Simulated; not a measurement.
Clean, relaxed (101) surface of MoP, space group P-6m2 (No. 187) (top face towards +c; atoms held fixed, by place in the list: 1, 2, 3, 4):

```xyz
8
Lattice="3.2062 0.0000 0.0000 -1.6031 4.2172 0.0000 0.0000 0.0000 23.6180" Properties=species:S:1:pos:R:3 pbc="T T T"
P     0.0000    3.6321    8.5000
Mo    1.6031    1.8282    8.8483
P     0.0000    1.2431   10.5899
Mo    0.0000    3.6564   10.9382
P     1.6036    3.0636   12.6629
Mo   -0.0002    1.2678   13.0210
P     1.6017    0.6175   14.9850
Mo    1.6031    3.0323   14.9474
```

Method: DFT PBEsol, scalar-relativistic, plane waves, PAW. Settings: cutoff 420 eV, Γ-centred mesh 10×7×1 on the computed 8-atom cell, Gaussian smearing of 0.10 eV; no spin polarisation. The cell repeats along c with a dipole correction in the vacuum.

F (atom) is put at the top (P) at (0.57, 0.15) site, one adsorbate per 13.5 Å², and relaxed. E_ads counts from the clean slab and the free adsorbate (spin-polarised where it has unpaired electrons); negative means bound. Heights count from the highest slab atom after relaxation. Bonded neighbours lie within 1.25 times the sum of covalent radii (1.35 for H) and, on that scale, within 12 % of the closest. With the adsorbate the cell is lengthened along c to keep the vacuum.

Q: How strongly does it bind, and where does its anchoring atom end?

A: -4.96 eV; at (0.86, 0.71), 1 bonded neighbour (Mo).

Q: How high does its anchoring atom sit over the highest slab atom, and what is the shortest contact with the surface?

A: 1.86 Å; F–Mo 1.86 Å.

Q: The clean face has a work function of 4.48 eV. How does the adsorbate change it?

A: By +2.30 eV.

Each end is the local minimum or symmetric point that its start leads to. The slab is only 6.6 Å thick, so the energies aren't converged with thickness.

Spin polarisation was left out, and a magnetic state may lie lower.

Wall times, where recorded: PBEsol cell relaxation (2 atoms), 62 s on one thread of Arm Neoverse V1; PBEsol single point, 2.4 min on 4 threads (processor not recorded); PBEsol relaxation (4 runs, 8 to 9 atoms), 1.9 to 11 min each on 2 threads of Arm Neoverse V2. Launch command of the longest: `dft run input.yaml --threads 2 --pin off --max-ram 5120MiB --backend cpu --events-out ev --progress --plain --runs-dir out`. This isn't a like-for-like benchmark. Some hosts were shared with other jobs. The program was a development build.
